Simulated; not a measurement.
Cr (Im-3m), the program, DFT, PBE, PAW with the program's default frozen-core files, scalar-relativistic.

Command: `dft run input.yaml --threads 2 --pin off --max-ram 4096MiB --backend cpu --events-out ev --progress --plain --runs-dir out`

```yaml
crystal:
  lattice:
    - [2.8839, 0.0, 0.0]
    - [0.0, 2.8839, 0.0]
    - [0.0, 0.0, 2.8839]
  atoms:
    - { symbol: Cr, position: [0.0, 0.0, 0.0], spin: 3.0, spin_axis: [0.0, 0.0, 1.0] }
    - { symbol: Cr, position: [0.5, 0.5, 0.5], spin: 3.0, spin_axis: [0.5, 0.0, -0.8660254] }
magnetization:
  noncollinear: true
  spin_locking: { lock_directions: true }
kpoints:
  mp_grid: { grid: [10, 10, 10] }
scf:
  occupations: { method: fermi_dirac, width: 0.08 }
  max_iter: 150
  lower_state_search: "off"
hamiltonian:
  xc: pbe
  pseudopotentials: { kind: paw }
output:
  eigenvalues: false
```

Problem. How does this run end?

Solution. No converged result was reached.
```
settings of this run that can trade accuracy for cost: output.eigenvalues: false. Do not mix this run's numbers with those of runs without the same settings; the input reference describes each key
Engine: dft
Pseudopotentials: kind: paw
Pseudopotential: Cr, paw, valence charge 14, recommended cutoff 420 eV (normal), Cr.paw
Functional definition: PBE
  parameter kappa = 0.804
  parameter beta = 0.06672455060314922
  exchange = pbe_x(kappa = kappa, mu = beta*pi^2/3)
  correlation = pbe_c(beta = beta)
Crystal: 2 atoms, lattice volume = 23.985 Å³
Basis set: ecut = 420 eV, 461 PW (Γ)
Bands: 36, of which v1, the nominal top of the filled ones, is band 28 counted from 1 (27 counted from 0)
Symmetry: 96 space group operations + 96 with time reversal
Moments: of one size on atoms that these operations exchange, one fixing the others by the rotation that the starting moments gave each, and all in one plane where the starting moments lie in one or along one axis (crystal.symmetry.detect: false holds none)
k-points: 56 of 1000
Non-local potential: Cr, projectors of the file, l = 0: 3, l = 1: 2, l = 2: 3, l = 3: 1
PAW form: soft (Blöchl's): semilocal exchange-correlation on the pseudo side does not see the compensation charge
PAW one-centre angular grid: Cr, 590 points (default); XC on 64 Gauss nodes
Initial density: superposition of atomic densities (chi_scale 0.1, normalization cell)
Starting moments: Σ|m| = 6 μB on 2 of 2 sites
Initial wavefunctions: pseudopotential atomic-orbital guess
Functional: x = pbe(κ = 0.804, μ = 0.2195149727645171), c = pbe(β = 0.06672455060314922)
SCF iter   1: F=-6750.411644 eV  HF=-6757.425930 eV  |F-HF|=7.01e0  |Δ(HF+E_count)|=         —  Δρ=2.66e-1  dr2=9.85e0  dr2_m=5.00e0  ethr=3.10e-3  |M|=2.63e-1 ∫|m|=3.34e0 μB  |m|>n=0.0e0 m-floor=0.0e0 τ_xc=8.6e-3 mc-row=0.0e0  β_m=0.30  ⟨swp⟩=3.4  Hψ=6105  notcnv=0
preconditioner: auto → none  [metal: Δε(μ)=0.123 eV  Ē_g=4.900 eV  σ=0.080 eV  W_gap=0.37  n_scr=6 (ndim 8)  ℏωp=26.3 eV  f_vac=0.000  D(μ)=0.43/eV (n_scr^D=0)]
SCF iter   2: F=-6755.263284 eV  HF=-6755.114283 eV  |F-HF|=1.49e-1  |Δ(HF+E_count)|=    2.31e0  Δρ=1.32e-1  dr2=3.35e-1  dr2_m=1.24e0  ethr=3.10e-3  |M|=5.30e-1 ∫|m|=3.83e0 μB  |m|>n=0.0e0 m-floor=0.0e0 τ_xc=1.4e-2 mc-row=0.0e0  β_m=0.36  ⟨swp⟩=3.0  Hψ=5049  notcnv=0  defer=4
SCF iter   3: F=-6755.347291 eV  HF=-6755.256231 eV  |F-HF|=9.11e-2  |Δ(HF+E_count)|=   1.42e-1  Δρ=9.41e-2  dr2=7.04e-2  dr2_m=5.51e-1  ethr=1.19e-3  |M|=6.50e-1 ∫|m|=3.63e0 μB  |m|>n=0.0e0 m-floor=0.0e0 τ_xc=1.7e-2 mc-row=0.0e0  β_m=0.60  ⟨swp⟩=2.2  Hψ=3049  notcnv=0
SCF iter   4: F=-6755.410764 eV  HF=-6755.401804 eV  |F-HF|=8.96e-3  |Δ(HF+E_count)|=   1.46e-1  Δρ=3.31e-2  dr2=7.67e-3  dr2_m=7.99e-2  ethr=2.51e-4  |M|=4.87e-1 ∫|m|=3.09e0 μB  |m|>n=0.0e0 m-floor=0.0e0 τ_xc=1.3e-2 mc-row=0.0e0  β_m=0.69  ⟨swp⟩=2.9  Hψ=4117  notcnv=0
SCF iter   5: F=-6755.454039 eV  HF=-6755.444020 eV  |F-HF|=1.00e-2  |Δ(HF+E_count)|=   4.22e-2  Δρ=2.28e-2  dr2=1.28e-3  dr2_m=3.07e-2  ethr=2.74e-5  |M|=4.88e-1 ∫|m|=2.75e0 μB  |m|>n=0.0e0 m-floor=0.0e0 τ_xc=1.2e-2 mc-row=0.0e0  β_m=0.84  ⟨swp⟩=2.5  Hψ=4145  notcnv=0
SCF iter   6: F=-6755.469049 eV  HF=-6755.467445 eV  |F-HF|=1.60e-3  |Δ(HF+E_count)|=   2.34e-2  Δρ=8.93e-3  dr2=8.14e-4  dr2_m=4.75e-3  ethr=4.58e-6  |M|=3.43e-1 ∫|m|=2.09e0 μB  |m|>n=0.0e0 m-floor=0.0e0 τ_xc=6.4e-3 mc-row=0.0e0  β_m=0.92  ⟨swp⟩=3.6  Hψ=5005  notcnv=0
[...]
Constraint outer step 1 at iter 14: max|Δm| = 4.96e-2 μB  λ_eff = 1.000 eV/μB²  [c0 t0: gradient δμ = -9.921e-2 eV/μB]
[...]
Constraint outer step 2 at iter 82: max|Δm| = 2.49e-1 μB  λ_eff = 1.000 eV/μB²  [c0 t2: forced δμ = -4.982e-1 eV/μB]
[...]
Constraint outer step 3 at iter 86: max|Δm| = 2.49e-1 μB  λ_eff = 1.000 eV/μB²  [c0 t2: gradient δμ = +4.982e-1 eV/μB]
[...]
Constraint outer step 4 at iter 109: max|Δm| = 1.07e-2 μB  λ_eff = 1.000 eV/μB²  [c0 t0: secant δμ = -2.651e-2 eV/μB]
[...]
Constraint outer step 5 at iter 130: max|Δm| = 1.12e-2 μB  λ_eff = 1.000 eV/μB²  [c0 t0: forced δμ = -2.242e-2 eV/μB]
[...]
Constraint outer step 6 at iter 141: max|Δm| = 5.70e-2 μB  λ_eff = 1.000 eV/μB²  [c0 t0: forced δμ = -1.140e-1 eV/μB]
[...]
SCF iter 145: F=-6755.444727 eV  HF=-6755.447213 eV  |F-HF|=2.49e-3  |Δ(HF+E_count)|=   4.75e-3  Δρ=1.22e-2  dr2=4.69e-3  dr2_m=8.73e-3  ethr=1.15e-7  |M|=4.04e-1 ∫|m|=1.61e0 μB  |m|>n=0.0e0 m-floor=0.0e0 τ_xc=5.6e-3 mc-row=0.0e0  β_m=0.12  ⟨swp⟩=3.2  Hψ=4922  notcnv=0
SCF iter 146: F=-6755.443424 eV  HF=-6755.442497 eV  |F-HF|=9.27e-4  |Δ(HF+E_count)|=   4.72e-3  Δρ=8.01e-3  dr2=1.54e-4  dr2_m=4.40e-3  ethr=1.15e-7  |M|=3.73e-1 ∫|m|=1.52e0 μB  |m|>n=0.0e0 m-floor=0.0e0 τ_xc=4.8e-3 mc-row=0.0e0  β_m=0.17  ⟨swp⟩=3.1  Hψ=4786  notcnv=0
SCF iter 147: F=-6755.445980 eV  HF=-6755.443772 eV  |F-HF|=2.21e-3  |Δ(HF+E_count)|=   1.27e-3  Δρ=8.45e-3  dr2=2.77e-4  dr2_m=4.42e-3  ethr=1.15e-7  |M|=3.46e-1 ∫|m|=1.26e0 μB  |m|>n=0.0e0 m-floor=0.0e0 τ_xc=3.8e-3 mc-row=0.0e0  β_m=0.82  ⟨swp⟩=3.6  Hψ=4871  notcnv=0
SCF iter 148: F=-6755.449870 eV  HF=-6755.449588 eV  |F-HF|=2.82e-4  |Δ(HF+E_count)|=   5.82e-3  Δρ=6.64e-3  dr2=4.95e-4  dr2_m=2.60e-3  ethr=1.15e-7  |M|=2.44e-1 ∫|m|=6.67e-1 μB  |m|>n=0.0e0 m-floor=0.0e0 τ_xc=1.6e-3 mc-row=0.0e0  β_m=0.25  ⟨swp⟩=1.0  Hψ=7632  notcnv=0
SCF iter 149: F=-6755.453112 eV  HF=-6755.452821 eV  |F-HF|=2.91e-4  |Δ(HF+E_count)|=   3.23e-3  Δρ=7.40e-3  dr2=7.79e-4  dr2_m=3.23e-3  ethr=1.15e-7  |M|=1.74e-1 ∫|m|=2.57e-1 μB  |m|>n=0.0e0 m-floor=0.0e0 τ_xc=4.1e-4 mc-row=0.0e0  ⟨swp⟩=1.0  Hψ=7229  notcnv=0
Constraint outer step 7 at iter 149: max|Δm| = 5.70e-2 μB  λ_eff = 1.000 eV/μB²  [c0 t0: forced δμ = +1.139e-1 eV/μB]
Mixer restart at iter 149: flushing history
SCF iter 150: F=-6755.461793 eV  HF=-6755.459550 eV  |F-HF|=2.24e-3  |Δ(HF+E_count)|=         —  Δρ=1.33e-2  dr2=6.04e-4  dr2_m=1.14e-2  ethr=1.15e-7  |M|=4.28e-2 ∫|m|=3.00e-1 μB  |m|>n=0.0e0 m-floor=0.0e0 τ_xc=2.3e-4 mc-row=0.0e0  β_m=0.91  ⟨swp⟩=1.0  Hψ=6860  notcnv=0
Error: did not converge after 150 iterations: mag_constraint = 5.70e-2 (threshold 1.00e-2), under the density mixer `msr1`, which `scf.mixing.algorithm: auto` chose by the deck's other keys (type `scf.mixing.algorithm: msr1` to keep it); raise the magnetisation constraint `lambda`, loosen `magnetization.spin_locking.freeze_energy_tol` (the window is √(ε_frz/λ_eff)), or reconsider whether the target moment or locked direction is reachable for this system
```

Time and hardware: the run behind this (2 atoms in its input) lasted 4.2 min of wall time on 2 threads of Arm Neoverse N1, with a peak memory of 0.32 GiB. The host was shared, so the time is rough. The program was a development build.
